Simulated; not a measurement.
# NbRu: equation of state with PBEsol

Crystal: NbRu.

```
Ru Nb
1.0
     3.18400    0.00000    0.00000
     0.00000    3.18400    0.00000
     0.00000    0.00000    3.18400
Ru Nb
1 1
Cartesian
  1.5920 1.5920 1.5920
  0.0000 0.0000 0.0000
```

```json
{
 "Program": "unnamed code",
 "Task": "equation of state",
 "Functional": "PBEsol",
 "Potentials or basis": "all-electron LAPW, scalar-relativistic",
 "Basis error allowed": "0.0005 eV/atom",
 "k mesh": "6 × 6 × 6",
 "Occupations": "fermi-dirac, width 0.05 eV",
 "Spin": "non-collinear spin, ferromagnetic start",
 "Starting moments": "[[0.707, 0.707, 0.0], [0.0, 0.0, 0.0]] μB"
}
```

| Property | Result |
| --- | --- |
| Equilibrium volume | 15.51 Å³/atom |
| Bulk modulus | 257 GPa |
| Pressure derivative of the bulk modulus | 4.4 |

Energy against volume, from the lowest point:
```
volume (Å³/atom)  energy (meV/atom)
          15.171               6.19
          15.494               0.00
          15.817               4.66
          16.139              19.02
          16.462              42.06
          16.785              72.87
          17.108             110.55
```

All runs of the series together: 8.9 min on 1 thread of Intel(R) Xeon(R) Platinum 8488C (Sapphire Rapids), on a shared host.

Caveat: the starting moments weren't kept.
